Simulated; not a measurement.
The calculation used DFT PBE, scalar-relativistic, plane waves, PAW. All cells share a 420 eV cutoff and Γ-centred k meshes spaced at most about 0.3 Å⁻¹ (2π included). No spin polarisation.

Each guess is relaxed in cell and atoms at zero pressure, on a coarse mesh first where it starts far from rest and then on a converged one. The steps can't lower the symmetry of the start, but it can rise. Energies are static (0 K, no zero-point motion).

This guess for BaS isn't its lowest structure:

```cif
data_structure
_symmetry_space_group_name_H-M 'P 1'
_symmetry_Int_Tables_number 1
_cell_length_a 5.1668
_cell_length_b 5.1668
_cell_length_c 3.4098
_cell_angle_alpha 90.000
_cell_angle_beta 90.000
_cell_angle_gamma 120.000
_cell_volume 78.83
loop_
_atom_site_label
_atom_site_type_symbol
_atom_site_fract_x
_atom_site_fract_y
_atom_site_fract_z
_atom_site_occupancy
Ba1 Ba 0.00000 0.00000 0.50000 1
S1 S 0.66667 0.33333 0.00000 1
```

Question: What does it relax into?

Answer: P-6m2 at 39.4 Å³/atom → P-6m2 (tungsten carbide type) at 32.8 Å³/atom. Conventional cell: a = 4.365 Å, c = 3.978 Å. Ba is surrounded by 6 S at 3.21 Å; S is surrounded by 6 Ba at 3.21 Å.

```yaml
crystal:
  lattice:
    - [4.36546, 0.00000, 0.00000]
    - [-2.18273, 3.78060, 0.00000]
    - [0.00000, 0.00000, 3.97807]
  atoms:
    - { symbol: Ba, position: [0.00000, 0.00000, 0.00000] }
    - { symbol: S, position: [0.33333, 0.66667, 0.50000] }
```

Question: Compare it with the lowest BaS structure at this level.

Answer: It lies 137 meV/atom above the lowest of the 7 forms computed, a structure that the Crystallography Open Database (COD) lists, of the rock salt type. Space group Fm-3m (No. 225), cubic, a = 6.429 Å. Around Ba lie 6 S at 3.21 Å; S is surrounded by 6 Ba at 3.21 Å. That form has 33.2 Å³/atom and a gap of 2.23 eV on its mesh; the guess's end has 2.04 eV. Counting S atoms around Ba (those within 1.25 times the shortest such distance or 1.15 times the sum of covalent radii), the guess's end and the lowest form both have Ba 6. Shaken at random and relaxed again, the guess's end came back.

Kohn–Sham gaps at this level usually fall short of measured ones. Some types were kept out of the candidates beforehand, so the set may lack a known form.
